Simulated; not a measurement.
BaCd2P2: a run of the program with trial settings.

```yaml
crystal:
  lattice:
    - [4.4372007001, 0.0, 0.0]
    - [-2.2186003501, 3.842728528, 0.0]
    - [0.0, 0.0, 7.61485279]
  atoms:
    - { symbol: Ba, position: [0.0, 0.0, 0.0] }
    - { symbol: Cd, position: [0.6666666667, 0.3333333333, 0.36968804] }
    - { symbol: Cd, position: [0.3333333333, 0.6666666667, 0.63031196] }
    - { symbol: P, position: [0.6666666667, 0.3333333333, 0.73157145] }
    - { symbol: P, position: [0.3333333333, 0.6666666667, 0.26842855] }
total_charge: 1
basis:
  ecutwfc: "16 Ry"
kpoints:
  mp_grid: { grid: [6, 6, 2] }
hamiltonian:
  xc: pbe
scf:
  occupations: { method: gaussian, width: 0.1 }
output:
  forces: true
  stress: true
  eigenvalues: true
```

Command:

```bash
dft run input.yaml --threads 1 --pin off --max-ram 1331MiB --backend cpu --events-out ev --progress --plain --runs-dir out
```

Output, shortened (HF is the Harris–Foulkes energy, dr2 the density residual in eV):

```text
Warning: basis.ecutwfc = 217.6910 eV is below the records' recommended 420 eV, and the density's cutoff is lower with it unless basis.ecutrho_ratio is high enough to keep the records' density cutoff: compare with a run at a higher cutoff
Pseudopotential: Ba, paw, valence charge 10, recommended cutoff 420 eV (normal)
Pseudopotential: Cd, paw, valence charge 20, recommended cutoff 420 eV (normal)
Pseudopotential: P, paw, valence charge 5, recommended cutoff 420 eV (normal)
Crystal: 5 atoms, lattice volume = 129.841 Å³
Basis set: ecut = 217.6910 eV, 967 PW (Γ), exchange–correlation on 48×48×80 points (8 copies of the dense FFT grid, shifted against one another)
Bands: 36, of which v1, the nominal top of the filled ones, is band 30 counted from 1 (29 counted from 0)
Symmetry: 12 space group operations
Space group: P-3m1 (ITA 164), of the structure as read, at distance tolerance 5.1e-5 Å
k-points: 14 of 72
Initial density: superposition of atomic densities (neutral atoms scaled as one to the charged cell's electrons: chi_scale 0, normalization atom), corrected by the library's trained network
SCF iter   1: HF=-23969.976491 eV  Δρ=4.14e-2  dr2=6.94e0
SCF iter   2: HF=-23967.996037 eV  Δρ=1.70e-2  dr2=7.49e-1
SCF iter   3: HF=-23967.946986 eV  Δρ=6.05e-3  dr2=1.27e-1
SCF iter   4: HF=-23967.917284 eV  Δρ=1.21e-3  dr2=4.94e-3
SCF iter   5: HF=-23967.916826 eV  Δρ=2.81e-4  dr2=1.86e-4
SCF iter   6: HF=-23967.916795 eV  Δρ=6.47e-5  dr2=3.98e-6
SCF iter   7: HF=-23967.916866 eV  Δρ=1.43e-5  dr2=3.10e-7
SCF iter   8: F=-23967.916866 eV  HF=-23967.916866 eV  Δρ=4.84e-6  dr2=1.90e-8
SCF 1 converged in 8 iterations: F = -23967.916866 eV  dr2 = 1.90e-8
SCF converged after 8 iterations
Free energy (F): -23967.916866 eV
E sigma→0 (E₀):  -23967.909834 eV
Entropy (-TS):   -0.014064 eV (-2.813 meV/atom)
Fermi energy:    8.434355 eV
--- Forces (eV/Å), atoms counted from 1 ---
  atom   1  Ba    -0.00000000     0.00000000     0.00000000
  atom   2  Cd     0.00000000    -0.00000000     0.12888125
  atom   3  Cd    -0.00000000     0.00000000    -0.12888125
  atom   4  P      0.00000000    -0.00000000    -0.23272912
  atom   5  P     -0.00000000     0.00000000     0.23272912
--- Stress (GPa, compression-positive) ---
        2.691159      -0.000000       0.000000
       -0.000000       2.691159      -0.000000
        0.000000      -0.000000       4.524812
  P = ⅓ Tr σ = 3.3024 GPa (33.024 kbar)
```

The inputs are trials, many of them unsound on purpose. Their numbers show the effect of the settings and aren't properties of the material. The charged cell sits in a uniform compensating background.

Cost: of two timed runs behind this (PBE single point; inputs of 5 atoms), the shorter took 6.2 s of wall time and the longer 11 s, on one thread (processor not recorded). The program was a development build.
